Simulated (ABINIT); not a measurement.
MnSe:

```
Se Mn
1.0
     0.00000    2.73429    2.73429
     2.73429    0.00000    2.73429
     2.73429    2.73429    0.00000
Se Mn
1 1
Direct
  0.50000 0.50000 0.50000
  0.00000 0.00000 0.00000
```

The cell is a database's computed one.

Base run:

| Property | Result |
| --- | --- |
| Program | ABINIT 10.8.3 (patched build) |
| Functional | LDA |
| Potentials or basis | PseudoDojo NC SR LDA v0.4.1 standard |
| Cutoff | 1252 eV |
| k mesh | 6 × 6 × 6 |
| Occupations | fermi-dirac, width 0.05 eV |
| Spin | collinear spin, ferromagnetic start |
| Starting moments | [0.0, 4.0] μB |

Its results: pressure -10.0 GPa; net moment 4.56 μB per cell; site moments Se +0.07; Mn +3.93 μB.

The run is repeated on the same cell with these changes: k mesh from 6 × 6 × 6 to 6 × 6 × 6, with 4 shifts. What comes out?

Pressure -8.9 GPa; net moment 4.68 μB per cell; site moments Se +0.09; Mn +3.99 μB.

Caveats: a cell with one magnetic atom can't hold antiferromagnetic order, which such compounds often take.

Of two timed runs behind this (inputs of 2 atoms), the shorter took 3.6 min of wall time and the longer 14 min, on one thread of AMD EPYC 7R43 (Zen 3). Among them: LDA single point, 3.6 min. The hosts were shared with other jobs.
